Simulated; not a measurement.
Crystal: KNbO3.

```xyz
5
Lattice="4.0292 0.0000 0.0000 0.0000 4.0292 0.0000 0.0000 0.0000 4.0292" Properties=species:S:1:pos:R:3 pbc="T T T"
Nb    2.0146    2.0146    2.0146
K     0.0000    0.0000    0.0000
O     2.0146    2.0146    0.0000
O     2.0146    0.0000    2.0146
O     0.0000    2.0146    2.0146
```

Measurements of this composition are mostly on another form, of space group No. 38.

Program: an electronic-structure code. Alike in all runs: potentials or basis built-in PAW; no spin polarisation; cell as given; cutoff (eV) 420. Hardware: 2 threads of Arm Neoverse V1 (shared host).

Q: Order these runs on this cell by their wall time, lowest first.
A. task electrostatic potential; level CAM-B3LYP+D4; k mesh 4 × 4 × 4; smearing methfessel-paxton 0.05 eV
B. task single point; level PBE; k mesh 7 × 7 × 7; smearing fermi-dirac 0.05 eV
C. task single point; level HSE03; k mesh 4 × 4 × 4; smearing methfessel-paxton 0.15 eV; other keys crystal.symmetry = detect False

A: B (1.8 s), A (20 s), C (95 s).
